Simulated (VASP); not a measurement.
# Cs2SnBr6 (Fm-3m) in VASP: relaxation of cell and atoms with PBEsol

Aim: the relaxation of cell and atoms of Cs2SnBr6 with PBEsol.

Everything below comes from runs of VASP 6.6.1. Logs are shortened: lines on timing, memory, paths and dates and some standing lists are left out, and cuts for length are marked.

**1. The crystal as given**

The structure is cubic, space group Fm-3m (No. 225). Conventional cell: a = 10.986 Å, b = 10.986 Å, c = 10.986 Å, α = 90.00°, β = 90.00°, γ = 90.00°. Cs (site symmetry -43m) has 12 Br at 3.89 Å as nearest neighbours. Sn (site symmetry m-3m) has 6 Br at 2.63 Å as nearest neighbours. Around Br (site symmetry 4mm) lie 1 Sn at 2.63 Å.

The cell is a database's computed one.

**2. Relaxation of cell and atoms, PBEsol**

Input file INCAR:

```
SYSTEM = Cs2SnBr6
PREC = Accurate
ENCUT = 600
EDIFF = 1E-7
ISMEAR = 0
SIGMA = 0.02
LREAL = .FALSE.
LASPH = .TRUE.
NELM = 100
ALGO = Normal
ISIF = 3
LWAVE = .FALSE.
LCHARG = .FALSE.
GGA = PS
IBRION = 2
NSW = 80
EDIFFG = -0.004
```

Input file KPOINTS:

```
Automatic mesh
0
G
  4 4 4
  0 0 0
```

Input file POSCAR:

```
Cs2SnBr6
1.0
    0.0000000000      5.4931416100      5.4931416100
    5.4931416100      0.0000000000      5.4931416100
    5.4931416100      5.4931416100      0.0000000000
Cs Sn Br
2 1 6
Direct
    0.7500000000      0.7500000000      0.7500000000
    0.2500000000      0.2500000000      0.2500000000
    0.0000000000      0.0000000000      0.0000000000
    0.2393516100      0.2393516100      0.7606483900
    0.7606483900      0.7606483900      0.2393516100
    0.7606483900      0.2393516100      0.2393516100
    0.2393516100      0.7606483900      0.2393516100
    0.2393516100      0.7606483900      0.7606483900
    0.7606483900      0.2393516100      0.7606483900
```

Potentials or basis: VASP PAW PBE potentials, release 64 (Cs_sv, Sn_d, Br).

On the command line:

```sh
cat potpaw_PBE.64/Cs_sv/POTCAR potpaw_PBE.64/Sn_d/POTCAR potpaw_PBE.64/Br/POTCAR > POTCAR
mpirun -np 1 vasp_std > vasp.out
```

OUTCAR:

```text
SYSTEM = Cs2SnBr6
   PREC = Accurate
   ENCUT = 600
   EDIFF = 1E-7
   ISMEAR = 0
   LREAL = .FALSE.
   LASPH = .TRUE.
   NELM = 100
   ISIF = 3
   GGA = PS
   IBRION = 2
   NSW = 80
   EDIFFG = -0.004

 ion  position               nearest neighbor table
   1  0.750  0.750  0.750-
   2  0.250  0.250  0.250-
   3  0.000  0.000  0.000-   4 2.63   5 2.63   6 2.63   7 2.63   8 2.63   9 2.63
   4  0.239  0.239  0.761-   3 2.63
   5  0.761  0.761  0.239-   3 2.63
   6  0.761  0.239  0.239-   3 2.63
   7  0.239  0.761  0.239-   3 2.63
   8  0.239  0.761  0.761-   3 2.63
   9  0.761  0.239  0.761-   3 2.63

  LATTYP: Found a face centered cubic cell.
 ALAT       =    10.9862832200

  Lattice vectors:

 A1 = (   0.0000000000,   5.4931416100,   5.4931416100)
 A2 = (   5.4931416100,   0.0000000000,   5.4931416100)
 A3 = (   5.4931416100,   5.4931416100,   0.0000000000)

Analysis of symmetry for initial positions (statically):
=====================================================================
 Subroutine PRICEL returns:
 Original cell was already a primitive cell.

 Routine SETGRP: Setting up the symmetry group for a
 face centered cubic supercell.

 Subroutine GETGRP returns: Found 48 space group operations
 (whereof 48 operations were pure point group operations)
 out of a pool of 48 trial point group operations.

The static configuration has the point symmetry O_h .

Analysis of symmetry for dynamics (positions and initial velocities):
=====================================================================
 Subroutine PRICEL returns:
 Original cell was already a primitive cell.

 Routine SETGRP: Setting up the symmetry group for a
 face centered cubic supercell.

 Subroutine GETGRP returns: Found 48 space group operations
 (whereof 48 operations were pure point group operations)
 out of a pool of 48 trial point group operations.

The dynamic configuration has the point symmetry O_h .

 Subroutine INISYM returns: Found 48 space group operations
 (whereof 48 operations are pure point group operations),
 and found     1 'primitive' translations

----------------------------------------------------------------------------------------

                                     Primitive cell

  volume of cell :     331.5068

  direct lattice vectors                    reciprocal lattice vectors
     0.000000000  5.493141610  5.493141610    -0.091022594  0.091022594  0.091022594
     5.493141610  0.000000000  5.493141610     0.091022594 -0.091022594  0.091022594
     5.493141610  5.493141610  0.000000000     0.091022594  0.091022594 -0.091022594

  length of vectors
     7.768475365  7.768475365  7.768475365     0.157655758  0.157655758  0.157655758

  position of ions in fractional coordinates (direct lattice)
[... 79 lines left out ...]
   NSW    =     80    number of steps for IOM
   IBRION =      2    ionic relax: 0-MD 1-quasi-New 2-CG
   NFREE  =      1    steps in history (QN), initial steepest desc. (CG)
   ISIF   =      3    stress and relaxation
   ISYM   =      2    0-nonsym 1-usesym 2-fastsym
   POTIM  = 0.5000    time-step for ionic-motion
   TEBEG  =    0.0;   TEEND  =   0.0 temperature during run
   PSTRESS=    0.0 pullay stress
   NELECT =      74.0000    total number of electrons
   NUPDOWN=      -1.0000    fix difference up-down
   EMIN   =  10.00;   EMAX   =-10.00  energy-range for DOS
   EFERMI =   0.00;   METHOD = LEGACY
   ISMEAR =     0;   SIGMA  =   0.02  broadening in eV -4-tet -1-fermi 0-gaus
   EFERMI_NEDOS =   21; number of points for ismear=-14 and -15
   IALGO  =     38    algorithm
   IMIX   =      4    mixing-type and parameters
     AMIX     =   0.40;   BMIX     =  1.00
     AMIX_MAG =   1.60;   BMIX_MAG =  1.00
  volume/ion in A,a.u.               =      36.83       248.57
  Fermi-wavevector in a.u.,A,eV,Ry     =   0.993088  1.876665 13.418402  0.986225
  Thomas-Fermi vector in A             =   2.124946
   LORBIT       =      0    0 simple, 1 ext, 2 COOP (PROOUT), +10 PAW based schemes
   GGA     = PS    functional components
   LHFCALC =     F    Hartree Fock is set to
   AEXX    =    0.0000 exact exchange contribution
   IVDW    =     0    specifies the selected vdW correction
   LEPSILON=     F    determine dielectric tensor
   LRPA    =     F    only Hartree local field effects (RPA)
 conjugate gradient relaxation of ions
 non-spin polarized calculation
 Gauss-broadening in eV      SIGMA  =   0.02
  energy-cutoff  :      600.00
  volume of cell :      331.51
 maximum number of plane-waves:     11096
 NGX is ok and might be reduce to    64
   NGX = 31   NGY = 31   NGZ = 31

--------------------------------------- Ionic step        1  -------------------------------------------

 number of electron      74.0000002 magnetization

 Free energy of the ion-electron system (eV)
  ---------------------------------------------------
  ext. energy  EPLUGINS =         0.00000000
  ---------------------------------------------------
  free energy    TOTEN  =       -28.54324950 eV

  energy without entropy =      -28.54324950  energy(sigma->0) =      -28.54324950

 E-fermi :  -0.0586     XC(G=0):  -8.1263

 val. band max:       -0.2067533452   @ k =   0.0000   0.0000   0.0000
 cond. band min:       1.1735175398   @ k =   0.0000   0.0000   0.0000
 fundamental gap:      1.3802708850
 Fermi energy:        -0.0585799857

 k-point     1 :       0.0000    0.0000    0.0000
  band No.  band energies     occupation
      1     -20.9970      2.00000
      2     -20.9970      2.00000
      3     -20.8997      2.00000
      4     -20.8997      2.00000
      5     -20.8997      2.00000
      6     -19.6983      2.00000
[... 487 lines left out ...]
  FREE ENERGIE OF THE ION-ELECTRON SYSTEM (eV)
  ---------------------------------------------------
  free  energy   TOTEN  =       -28.5520525964 eV

  energy  without entropy=      -28.5520525964  energy(sigma->0) =      -28.55205260

[... ionic steps 4 to 7 ...]

--------------------------------------- Ionic step        8  -------------------------------------------

 number of electron      74.0000003 magnetization

------------------------ aborting loop because EDIFF is reached ----------------------------------------
[... 81 lines left out ...]
--------------------------------------- Ionic step       10  -------------------------------------------

 number of electron      74.0000004 magnetization

 Free energy of the ion-electron system (eV)
  ---------------------------------------------------
  ext. energy  EPLUGINS =         0.00000000
  ---------------------------------------------------
  free energy    TOTEN  =       -28.56575814 eV

  energy without entropy =      -28.56575814  energy(sigma->0) =      -28.56575814

 E-fermi :   0.2132     XC(G=0):  -8.3615

 val. band max:        0.1101489591   @ k =   0.0000   0.0000   0.0000
 cond. band min:       1.3784470618   @ k =   0.0000   0.0000   0.0000
 fundamental gap:      1.2682981027
 Fermi energy:         0.2132265167

 k-point     1 :       0.0000    0.0000    0.0000
  band No.  band energies     occupation
      1     -20.7187      2.00000
      2     -20.7187      2.00000
      3     -20.6183      2.00000
      4     -20.6183      2.00000
      5     -20.6183      2.00000
      6     -19.3227      2.00000
[... 401 lines left out ...]
  FREE ENERGIE OF THE ION-ELECTRON SYSTEM (eV)
  ---------------------------------------------------
  free  energy   TOTEN  =       -28.5657581429 eV

  energy  without entropy=      -28.5657581429  energy(sigma->0) =      -28.56575814

 reached required accuracy - stopping structural energy minimisation
```

OSZICAR:

```text
N       E                     dE             d eps       ncg     rms          rms(c)
DAV:   1     0.705978911178E+03    0.70598E+03   -0.33232E+04   704   0.169E+03
DAV:   2     0.703032049516E+02   -0.63568E+03   -0.61854E+03   856   0.333E+02
DAV:   3    -0.252849357359E+02   -0.95588E+02   -0.94843E+02   788   0.147E+02
[... 102 lines left out ...]
DAV:   3    -0.285657608881E+02    0.31639E-03   -0.10227E-03   956   0.187E-01    0.328E-02
DAV:   4    -0.285657569165E+02    0.39716E-05   -0.24462E-05  1084   0.285E-02    0.258E-02
DAV:   5    -0.285657572166E+02   -0.30008E-06   -0.56957E-06   948   0.162E-02    0.627E-03
DAV:   6    -0.285657581761E+02   -0.95957E-06   -0.92081E-07   836   0.567E-03    0.993E-04
DAV:   7    -0.285657581429E+02    0.33203E-07   -0.22494E-08   408   0.872E-04
  10 F= -.28565758E+02 E0= -.28565758E+02  d E =-.551671E-04
```

Wall time 20 min (1 thread of AMD EPYC 9R45 (Zen 5), shared host); peak memory 0.68 GiB.

What came out:

| Property | Result |
| --- | --- |
| Free energy | -28.5658 eV |
| Relaxed volume | 35.13 Å³/atom |
| Relaxed cell | a = 7.647 Å, b = 7.647 Å, c = 7.647 Å, α = 60.00°, β = 60.00°, γ = 60.00° |
| Space group after relaxing (to 0.05 Å) | Fm-3m (No. 225) |
| Energy gained by relaxing | 2.5 meV/atom |
| Ionic steps | 10 |
| Pressure after relaxing | 0.0 GPa |
| Band gap on the k mesh | 1.27 eV, direct |

The path:
```tsv
step	energy change (eV)	largest force (eV/Å)	pressure (GPa)	volume (Å³)
1	0.0000	0.0162	-0.48	331.51
2	-0.0087	0.1042	-0.06	326.28
3	-0.0088	0.1177	-0.02	325.72
4	-0.0126	0.1011	-0.01	324.18
5	-0.0204	0.0515	0.01	319.59
6	-0.0181	0.0484	0.09	310.55
7	-0.0224	0.0129	0.04	315.94
8	-0.0225	0.0108	0.04	315.74
9	-0.0224	0.0157	-0.06	316.73
10	-0.0225	0.0002	0.00	316.14
```

Final structure:
```cif
data_structure
_symmetry_space_group_name_H-M 'P 1'
_symmetry_Int_Tables_number 1
_cell_length_a 7.6465
_cell_length_b 7.6465
_cell_length_c 7.6465
_cell_angle_alpha 60.000
_cell_angle_beta 60.000
_cell_angle_gamma 60.000
_cell_volume 316.14
loop_
_atom_site_label
_atom_site_type_symbol
_atom_site_fract_x
_atom_site_fract_y
_atom_site_fract_z
_atom_site_occupancy
Cs1 Cs 0.75000 0.75000 0.75000 1
Cs2 Cs 0.25000 0.25000 0.25000 1
Sn1 Sn 0.00000 0.00000 0.00000 1
Br1 Br 0.24264 0.24264 0.75736 1
Br2 Br 0.75736 0.75736 0.24264 1
Br3 Br 0.75736 0.24264 0.24264 1
Br4 Br 0.24264 0.75736 0.24264 1
Br5 Br 0.24264 0.75736 0.75736 1
Br6 Br 0.75736 0.24264 0.75736 1
```

Levels at points of the mesh, in eV from the valence-band top:
| k point | band 33 | band 34 | band 35 | band 36 | band 37 | band 38 | band 39 | band 40 | band 41 | band 42 |
| --- | --- | --- | --- | --- | --- | --- | --- | --- | --- | --- |
| (0.00, 0.00, 0.00) | -0.40 | -0.40 | 0.00 | 0.00 | 0.00 | 1.27 | 4.99 | 5.11 | 5.11 | 5.11 |
| (0.50, 0.00, 0.00) | -0.44 | -0.44 | -0.30 | -0.26 | -0.26 | 2.21 | 4.79 | 6.27 | 6.34 | 6.34 |
| (0.50, 0.50, 0.00) | -0.77 | -0.66 | -0.66 | -0.66 | -0.03 | 2.48 | 5.93 | 5.93 | 6.28 | 6.79 |

Caveat: the PAW data sets were made with another functional, which shifts forces and pressure a little; spin-orbit coupling is left out, which moves the levels of the heavy elements. Expect the measured gap to be larger: semilocal functionals such as PBEsol lack the derivative discontinuity.
